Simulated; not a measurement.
The system is C.

```
CELL_PARAMETERS angstrom
0.00000 1.78337 1.78337
1.78337 0.00000 1.78337
1.78337 1.78337 0.00000
ATOMIC_POSITIONS crystal
C 0.75000 0.75000 0.75000
C 0.50000 0.50000 0.50000
```

This isn't the form of C at room conditions, which is graphite.

Program: an electronic-structure code. Alike in all runs: no spin polarisation; cell as given.

Q: Order these runs on this cell by their pressure, lowest first.
A. level revPBE; potentials or basis all-electron LAPW, scalar-relativistic; k mesh 13 × 13 × 13; cutoff (eV) 448; smearing fermi-dirac 0.05 eV; basis error allowed 0.001 eV/atom; mesh quality not flagged
B. level RPBE; potentials or basis all-electron LAPW, scalar-relativistic; k mesh 13 × 13 × 13; cutoff (eV) 447; smearing fermi-dirac 0.05 eV; basis error allowed 0.001 eV/atom; mesh quality not flagged
C. level PBEsol; potentials or basis all-electron LAPW, non-relativistic; k mesh 13 × 13 × 13; cutoff (eV) 449; smearing fermi-dirac 0.05 eV; basis error allowed 0.001 eV/atom; mesh quality not flagged
D. level r2SCAN; potentials or basis all-electron LAPW, scalar-relativistic; k mesh 13 × 13 × 13; cutoff (eV) 449; smearing fermi-dirac 0.05 eV; basis error allowed 0.001 eV/atom; mesh quality not flagged
E. level PBE; potentials or basis all-electron LAPW, scalar-relativistic; k mesh 5 × 5 × 5; cutoff (eV) 410; smearing fermi-dirac 0.04 eV; basis error allowed 0.002 eV/atom; mesh quality coarse

A: C (-4.6 GPa), D (-2.6 GPa), E (2.0 GPa), A (6.4 GPa), B (7.9 GPa).

Caveats: some runs use coarse meshes.

Not every run made on this cell is shown here.

Wall time of the runs with 2 atoms in the input: PBE single point, 0.58 s; revPBE band structure, 4.6 s; PBEsol band structure, 6.4 s; RPBE band structure, 12 s; r2SCAN band structure, 19 s. They ran on one thread of various Arm Neoverse and Intel Xeon processors. Launch command: `dft run input.yaml --threads 1 --pin off --max-ram 3072MiB --backend cpu --events-out ev --progress --plain --runs-dir out`. Each time covers all that its run computed. The hosts were shared with other jobs. The program was a development build.
